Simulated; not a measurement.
The following input was run with an electronic-structure code.

```yaml
crystal:
  lattice:
    - [8.0601468099, 0.0, 0.0]
    - [0.0, 5.6993844666, 0.0]
    - [0.0, 0.0, 24.0451101074]
  atoms:
    - { symbol: Ge, position: [0.25, 0.0, 0.3327079795] }
    - { symbol: Ge, position: [0.75, 0.0, 0.3327079795] }
    - { symbol: Ge, position: [0.5, 0.25, 0.3327079795] }
    - { symbol: Ge, position: [0.0, 0.25, 0.3327079795] }
    - { symbol: Ge, position: [0.5, 0.5, 0.4165103282] }
    - { symbol: Ge, position: [0.0, 0.5, 0.4165103282] }
    - { symbol: Ge, position: [0.75, 0.75, 0.4165103282] }
    - { symbol: Ge, position: [0.25, 0.75, 0.4165103282] }
    - { symbol: Ge, position: [0.7505175285, -0.0174755144, 0.5058136894] }
    - { symbol: Ge, position: [0.2519312519, 0.0041554507, 0.4998758626] }
    - { symbol: Ge, position: [-0.0038045648, 0.2404594631, 0.4995366714] }
    - { symbol: Ge, position: [0.5047178946, 0.2560374728, 0.5029982705] }
    - { symbol: Ge, position: [-0.0186264777, 0.5047654198, 0.5793954527] }
    - { symbol: Ge, position: [0.5096935664, 0.5266636856, 0.5863145937] }
    - { symbol: Ge, position: [0.238371391, 0.7408226546, 0.5822088116] }
    - { symbol: Ge, position: [0.7520606842, 0.7922980889, 0.6011234823] }
    - { symbol: Se, position: [0.1662700337, 1.0225945939, 0.6550797286] }
    - { symbol: H, position: [0.4928580572, 1.3568529649, 0.6374717588] }
    - { symbol: H, position: [0.3261953628, 1.1529680705, 0.6500540636] }
basis:
  ecutwfc: 420
kpoints:
  mp_grid: { grid: [3, 4, 1] }
hamiltonian:
  xc: pbe
  dispersion: d3bj
scf:
  occupations: { method: gaussian, width: 0.1 }
output:
  forces: true
  eigenvalues: true
  write_density: true
  volumetric_format: npy
efield:
  axis: 3
  dipole_correction: true
  ramp_width: 0.04
```

Command:
```bash
dft run input.yaml --threads 4 --pin off --max-ram 10240MiB --backend cpu --events-out ev --progress --plain --runs-dir out
```

These are results of DFT PBE+D3(BJ), scalar-relativistic, plane waves, PAW, not measurements.

Part of what the program printed, abridged (iterations and final results):

```
SCF iter   1: F=—  HF=-74219.320322 eV  |F-HF|=—  |Δ(HF+E_count)|=         —  Δρ=2.13e-3  dr2=3.92e-1  ethr=1.77e-3  p=0.007 e·Å  D=1.19e-3 V/Å  ΔV_dip=-0.03 eV  dr2_dipole=1.42e-1  V_vac-E_F(+/−)=4.69/4.72 eV  ⟨swp⟩=5.6  Hψ=3651  notcnv=0  defer=48
efield: sawtooth ramp at fractional position 0.9739 (placed from the atoms, in the widest stretch of the axis that holds none; the zero of the levels goes with the place), width 0.0400; the density the first Hamiltonian is built on has a dipole p = 0.007 e·Å; the dipole correction subtracts the counter field D = 1.19e-3 V/Å, which shifts the + side's vacuum level by -0.03 eV against the − side's; the planar-averaged density in the ramp window peaks in size at 2.4e-5 e/Å³
SCF iter   2: F=—  HF=-74219.292759 eV  |F-HF|=—  |Δ(HF+E_count)|=   2.76e-2  Δρ=8.95e-4  dr2=1.82e-2  ethr=1.62e-4  p=-0.022 e·Å  D=-3.59e-3 V/Å  ΔV_dip=0.09 eV  dr2_dipole=4.69e-5  V_vac-E_F(+/−)=4.80/4.71 eV  ⟨swp⟩=1.0  Hψ=1176  notcnv=0  defer=66
SCF iter   3: F=—  HF=-74219.291618 eV  |F-HF|=—  |Δ(HF+E_count)|=   1.14e-3  Δρ=5.71e-4  dr2=8.85e-3  ethr=7.53e-6  p=-0.017 e·Å  D=-2.86e-3 V/Å  ΔV_dip=0.07 eV  dr2_dipole=1.75e-3  V_vac-E_F(+/−)=4.79/4.72 eV  ⟨swp⟩=2.0  Hψ=1732  notcnv=0  defer=66
SCF iter   4: F=—  HF=-74219.289722 eV  |F-HF|=—  |Δ(HF+E_count)|=   1.90e-3  Δρ=2.08e-4  dr2=1.53e-3  ethr=3.66e-6  p=-0.023 e·Å  D=-3.71e-3 V/Å  ΔV_dip=0.09 eV  dr2_dipole=9.87e-5  V_vac-E_F(+/−)=4.80/4.71 eV  ⟨swp⟩=2.0  Hψ=1730  notcnv=0  defer=66
SCF iter   5: F=—  HF=-74219.289585 eV  |F-HF|=—  |Δ(HF+E_count)|=   1.37e-4  Δρ=8.99e-5  dr2=2.21e-4  ethr=6.31e-7  p=-0.023 e·Å  D=-3.75e-3 V/Å  ΔV_dip=0.09 eV  dr2_dipole=1.04e-6  V_vac-E_F(+/−)=4.81/4.72 eV  ⟨swp⟩=2.0  Hψ=1676  notcnv=0  defer=66
SCF iter   6: F=—  HF=-74219.289563 eV  |F-HF|=—  |Δ(HF+E_count)|=   2.16e-5  Δρ=3.45e-5  dr2=4.06e-5  ethr=9.13e-8  p=-0.023 e·Å  D=-3.71e-3 V/Å  ΔV_dip=0.09 eV  dr2_dipole=2.96e-6  V_vac-E_F(+/−)=4.81/4.72 eV  ⟨swp⟩=2.0  Hψ=1423  notcnv=0  defer=66
SCF iter   7: F=—  HF=-74219.289817 eV  |F-HF|=—  |Δ(HF+E_count)|=   2.54e-4  Δρ=1.27e-5  dr2=6.82e-6  ethr=1.68e-8  p=-0.023 e·Å  D=-3.71e-3 V/Å  ΔV_dip=0.09 eV  dr2_dipole=2.13e-7  V_vac-E_F(+/−)=4.81/4.72 eV  ⟨swp⟩=2.0  Hψ=1127  notcnv=0  defer=64
SCF iter   8: F=—  HF=-74219.289818 eV  |F-HF|=—  |Δ(HF+E_count)|=   1.08e-6  Δρ=5.25e-6  dr2=1.33e-6  ethr=2.82e-9  p=-0.022 e·Å  D=-3.68e-3 V/Å  ΔV_dip=0.09 eV  dr2_dipole=1.74e-7  V_vac-E_F(+/−)=4.81/4.72 eV  ⟨swp⟩=2.0  Hψ=1186  notcnv=0  defer=63
SCF iter   9: F=—  HF=-74219.289818 eV  |F-HF|=—  |Δ(HF+E_count)|=   1.57e-7  Δρ=2.09e-6  dr2=2.23e-7  ethr=5.49e-10  p=-0.022 e·Å  D=-3.68e-3 V/Å  ΔV_dip=0.09 eV  dr2_dipole=3.88e-8  V_vac-E_F(+/−)=4.81/4.72 eV  ⟨swp⟩=2.0  Hψ=1172  notcnv=0  defer=63
SCF iter  10: F=-74219.289818 eV  HF=-74219.289818 eV  |F-HF|=5.66e-9  |Δ(HF+E_count)|=   4.81e-8  Δρ=8.71e-7  dr2=2.97e-8  ethr=4.13e-11  p=-0.022 e·Å  D=-3.68e-3 V/Å  ΔV_dip=0.09 eV  dr2_dipole=4.04e-9  V_vac-E_F(+/−)=4.81/4.72 eV  ⟨swp⟩=14.1  Hψ=4482  notcnv=0
SCF 1 converged in 10 iterations: F = -74219.289818 eV  dr2 = 2.97e-8
SCF converged after 10 iterations
Free energy (F): -74219.289818 eV
Harris-Foulkes:  -74219.289818 eV  (|F-HF|=5.66e-9)
Internal energy: -74219.231033 eV  (E = F + TS)
E sigma→0 (E₀):  -74219.260426 eV
Entropy (-TS):   -0.058785 eV (-3.094 meV/atom)
Fermi energy:    -0.167912 eV
Dipole field:    D = -0.003721 V/Å  (p = -0.022714 e·Å, saw-weighted, corrected)
Work function:   Φ+ = 4.8081 eV   Φ− = 4.7186 eV
Levels:          The Fermi level and band energies are counted from a zero that moves with the ramp; work functions are not
--- Per-component energies (eV) ---
  E_band       = -4778.780882
  E_kinetic    = 1911.135226
  E_local      = -229824.437747  (includes V_loc(G=0)·N_el)
  E_nonlocal   = 6086.103759
  E_hartree    = 111472.721677
  E_xc         = -1322.159779
  E_vxc        = -1141.626203  (∫ρ·V_xc dr)
  E_paw        = -34211.405813  (= ΣΔE_a)
  E_vpaw       = -4754.929708  (= ΣTr[D̂ρ^β])
  E_aug_tail   = 0.001881  (compensation charges beyond the density's cutoff)
  E_efield     = 0.000042  (sawtooth field / dipole correction)
  E_vefield    = -0.428976  (∫n·V_field dr)
  E_ewald      = 71672.776842
  E_disp       = -3.967123  (pairwise vdW)
  E_smearing   = -0.058785  (= −TS)
--- Forces (eV/Å), atoms counted from 1 ---
  atom   1  Ge    -0.06483017     0.23401621    -0.03386149
  atom   2  Ge     0.01933673     0.16255812     0.07543080
  atom   3  Ge     0.02099677    -0.20139818    -0.15180486
  atom   4  Ge     0.01863187    -0.13706060    -0.22871768
  atom   5  Ge     0.03641453    -0.30131452     0.16266581
  atom   6  Ge    -0.08254883    -0.15996296     0.11643684
  atom   7  Ge    -0.04674822     0.23042685     0.06758626
  atom   8  Ge     0.10307988     0.17186825    -0.01340030
  atom   9  Ge    -0.00415112     0.00122215     0.00222332
  atom  10  Ge    -0.00118721     0.00298072     0.00224573
  atom  11  Ge     0.00252810    -0.00260825    -0.00176795
  atom  12  Ge     0.00126339    -0.00533138    -0.00322774
  atom  13  Ge     0.01330857    -0.00688996     0.00123503
  atom  14  Ge    -0.00171224     0.00324313     0.00801081
  atom  15  Ge    -0.00774670    -0.00659852    -0.01338066
  atom  16  Ge    -0.00420913     0.00781095     0.00285947
  atom  17  Se    -0.00411356     0.00197163     0.00577092
  atom  18  H     -0.00130518     0.00307781     0.00000619
  atom  19  H      0.00298587     0.00197949     0.00172773
--- Band table (eV; the first three rows and the last of 7) ---
  k-point 0: bands = ["-47.9337", "-47.9192", "-47.7998", "-47.7513", "-47.7290", "-24.7639", "-24.7599", "-24.7555", "-24.7507", "-24.7462", "-24.7414", "-24.7356", "-24.7283", "-24.7180", "-24.7138", "-24.7098", "-24.6975", "-24.6882", "-24.6823", "-24.6770", "-24.6749", "-24.6706", "-24.6663", "-24.6630", "-24.6507", "-24.6410", "-24.6351", "-24.6296", "-24.6241", "-24.6152", "-24.6035", "-24.6003", "-24.5916", "-24.5868", "-24.5849", "-24.5806", "-24.5668", "-24.5633", "-24.5525", "-24.5488", "-24.5372", "-24.5311", "-24.5301", "-24.5288", "-24.5180", "-24.5129", "-24.4909", "-24.4812", "-24.4795", "-24.4728", "-24.4699", "-24.4605", "-24.4507", "-24.4446", "-24.4437", "-24.4344", "-24.4 ...
  k-point 1: bands = ["-47.9337", "-47.9192", "-47.7998", "-47.7513", "-47.7290", "-24.7638", "-24.7601", "-24.7546", "-24.7502", "-24.7458", "-24.7392", "-24.7353", "-24.7284", "-24.7208", "-24.7145", "-24.7105", "-24.6984", "-24.6935", "-24.6772", "-24.6761", "-24.6717", "-24.6691", "-24.6665", "-24.6608", "-24.6518", "-24.6385", "-24.6352", "-24.6289", "-24.6241", "-24.6163", "-24.6129", "-24.6071", "-24.5984", "-24.5908", "-24.5806", "-24.5761", "-24.5637", "-24.5586", "-24.5541", "-24.5448", "-24.5403", "-24.5360", "-24.5273", "-24.5214", "-24.5146", "-24.5103", "-24.4922", "-24.4829", "-24.4794", "-24.4738", "-24.4677", "-24.4615", "-24.4512", "-24.4450", "-24.4430", "-24.4356", "-24.4 ...
  k-point 2: bands = ["-47.9337", "-47.9192", "-47.7998", "-47.7513", "-47.7290", "-24.7638", "-24.7605", "-24.7534", "-24.7494", "-24.7463", "-24.7371", "-24.7345", "-24.7257", "-24.7241", "-24.7180", "-24.7084", "-24.7024", "-24.6958", "-24.6766", "-24.6741", "-24.6705", "-24.6690", "-24.6632", "-24.6599", "-24.6469", "-24.6389", "-24.6345", "-24.6275", "-24.6244", "-24.6195", "-24.6150", "-24.6118", "-24.6067", "-24.6001", "-24.5829", "-24.5696", "-24.5544", "-24.5542", "-24.5510", "-24.5457", "-24.5413", "-24.5364", "-24.5324", "-24.5195", "-24.5131", "-24.5041", "-24.4900", "-24.4841", "-24.4805", "-24.4738", "-24.4701", "-24.4599", "-24.4523", "-24.4461", "-24.4416", "-24.4361", "-24.4 ...
  k-point 6: bands = ["-47.9337", "-47.9192", "-47.7998", "-47.7513", "-47.7290", "-24.7652", "-24.7637", "-24.7576", "-24.7509", "-24.7457", "-24.7398", "-24.7336", "-24.7301", "-24.7195", "-24.7131", "-24.7099", "-24.7003", "-24.6931", "-24.6882", "-24.6748", "-24.6709", "-24.6668", "-24.6625", "-24.6536", "-24.6461", "-24.6363", "-24.6308", "-24.6266", "-24.6215", "-24.6163", "-24.6084", "-24.6038", "-24.5966", "-24.5882", "-24.5839", "-24.5751", "-24.5651", "-24.5622", "-24.5598", "-24.5536", "-24.5484", "-24.5361", "-24.5280", "-24.5229", "-24.5184", "-24.4988", "-24.4935", "-24.4873", "-24.4823", "-24.4796", "-24.4662", "-24.4585", "-24.4559", "-24.4503", "-24.4434", "-24.4345", "-24.4 ...
```

The calculation finished and met its thresholds.

It took 37 s on 4 threads of Arm Neoverse V2, with other jobs on the host, peak memory 3.1 GiB.